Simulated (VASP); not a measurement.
**K2TiF6 under changes of volume**

One of the cells (14.926 Å³/atom); the others are scaled copies at fixed shape and fractional positions:

```
Ti K F
1.0
     5.75285    0.00000    0.00000
    -2.87642    4.98211    0.00000
     0.00000    0.00000    4.68684
Ti K F
1 2 6
Cartesian
  0.0000 0.0000 0.0000
  2.8764 1.6607 1.4061
  0.0000 3.3214 3.2808
  2.8764 3.4277 3.5432
  1.3462 0.7772 3.5432
  4.4067 0.7772 3.5432
  1.5303 4.2049 1.1436
  0.0000 1.5544 1.1436
  -1.5303 4.2049 1.1436
```

* Program: VASP 6.6.1
* Functional: PBE
* Potentials or basis: VASP PAW PBE potentials, release 64 (Ti_sv, K_sv, F)
* Cutoff: 520 eV
* k mesh: 6 × 6 × 6
* Occupations: fermi-dirac, width 0.05 eV
* Spin: no spin polarisation

```tsv
volume (Å³/atom)	energy over the lowest point (meV/atom)	pressure (GPa)	gap on the mesh (eV)	largest force (eV/Å)
13.755	12.77	5.2	4.84	0.538
14.048	4.60	3.1	4.72	0.554
14.340	0.00	1.3	4.60	0.666
14.926	0.10	-1.8	4.38	0.982
15.218	4.12	-3.2	4.28	1.143
15.511	?	?	?	?
```

**Question.** What does the run at 15.511 Å³/atom give?

**Answer.** Energy over the lowest point 10.48 meV/atom; pressure -4.4 GPa; gap on the mesh 4.18 eV; largest force 1.299 eV/Å.

Worked out: A Birch-Murnaghan fit of order 3 (a polynomial in V^(-2/3)) to the other rows has its minimum at 14.62 Å³/atom with B0 = V·E''(V) = 79 GPa and B' = 4.6 at fixed shape and positions, which overstates the stiffness. It gives 10.46 meV/atom at 15.511 Å³/atom, against the run's 10.48, and -dE/dV = -4.0 GPa, against -4.4. A straight line through the other rows of the gap, of slope -5.55 eV per unit of ln V, extrapolates to 4.17 eV, against the run's 4.18.

Energies are extrapolated to zero smearing.

Caveats: forces of over 1 eV/Å show positions far from the minimum, so gaps and moduli don't describe the material at rest (some runs).

A mesh can miss the band edges.

Cost: 6 timed runs behind this (PBE equation of state; inputs of 9 atoms) took 1.8 to 2.1 min of wall time each (median 1.9 min), on one MPI rank of Intel Xeon 6975P-C (Granite Rapids). Launch command: `mpirun -np 1 vasp_std > vasp.out`. The hosts were shared with other jobs, which can slow a run.
